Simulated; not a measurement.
Straining Na2S

All numbers below come from an electronic-structure code, DFT PBE, scalar-relativistic, plane waves, PAW. (420 eV cutoff, 6×6×4 k-mesh, Gaussian smearing of 0.02 eV, no spin polarisation)

The relaxed crystal:

```
Na S
1.0
     3.28363    3.28363    0.00000
    -3.28363    3.28363    0.00000
     0.00000    0.00000    6.56725
Na S
4 2
Direct
  0.00000 0.50000 0.75000
  0.50000 0.00000 0.75000
  0.50000 0.00000 0.25000
  0.00000 0.50000 0.25000
  0.00000 0.00000 0.00000
  0.50000 0.50000 0.50000
```

Deformation: shear that moves c along a by the strain times its height over the a-b plane, the cell held and the atoms relaxed, all within the symmetry that the strain leaves. Energies are extrapolated to zero smearing. Gaps are Kohn–Sham gaps over the whole zone.

(1) Give the structure at +8.0 %.

Results:

(1)
```
Na S
1.0
     3.28363    3.28363    0.00000
    -3.28363    3.28363    0.00000
     0.37150    0.37150    6.56725
Na S
4 2
Direct
  0.99307 0.50000 0.75156
  0.50693 0.00000 0.74844
  0.49307 0.00000 0.25156
  0.00693 0.50000 0.24844
  0.00000 0.00000 0.00000
  0.50000 0.50000 0.50000
```
Space group C2/m (12), 8.1 meV/atom over the relaxed crystal.

Timing: 12 of the runs behind this (inputs of 6 atoms) took 11 to 64 s of wall time each (median 52 s), on one thread (processor not recorded). Among them: PBE single point, 11 s; PBE relaxation (5 runs), 44 to 61 s each. This isn't a like-for-like benchmark. The program was a development build.
